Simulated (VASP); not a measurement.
Crystal: YAs.

```
CELL_PARAMETERS angstrom
0.00000 2.90500 2.90500
2.90500 0.00000 2.90500
2.90500 2.90500 0.00000
ATOMIC_POSITIONS crystal
Y 0.50945 0.49458 0.51693
As 0.98003 0.97319 0.00809
```

The cell isn't the ideal one: atoms moved at random, drawn with an rms of 0.15 Å.

* Program: VASP 6.6.1
* Task: relaxation of the atoms
* Functional: RPBE
* Potentials or basis: VASP PAW PBE potentials, release 64 (Y_sv, As)
* Cutoff: 520 eV
* k mesh: 6 × 6 × 6
* Occupations: fermi-dirac, width 0.05 eV
* Spin: spin-orbit coupling, no magnetisation

At the start: pressure 3.8 GPa; volume 24.52 Å³/atom.

Q: Where does the relaxation end?

A: Over 7 steps the energy falls by 50.8 meV/atom; space group Fm-3m (No. 225, to 0.05 Å).

Step by step:
```tsv
step	energy change (eV)	largest force (eV/Å)	pressure (GPa)
1	0.0000	0.9981	3.79
2	-0.0424	0.7678	3.32
3	-0.1012	0.0604	2.70
4	-0.1016	0.0211	2.70
5	-0.1015	0.0272	2.70
6	-0.1016	0.0167	2.70
7	-0.1016	0.0004	2.70
```

Final structure:
```yaml
crystal:
  lattice:
    - [0.00000, 2.90500, 2.90500]
    - [2.90500, 0.00000, 2.90500]
    - [2.90500, 2.90500, 0.00000]
  atoms:
    - { symbol: Y, position: [0.50945, 0.49458, 0.51693] }
    - { symbol: As, position: [0.00947, 0.99459, 0.01691] }
```

Caveat: the PAW data sets were made with another functional, which shifts forces and pressure a little.

Run time: the RPBE relaxation with spin-orbit coupling behind this (2 atoms in its input) took 23 min on one MPI rank of Intel Xeon Platinum 8559C (Emerald Rapids). Launch command: `mpirun -np 1 vasp_ncl > vasp.out`. The host was shared, so the time is rough.
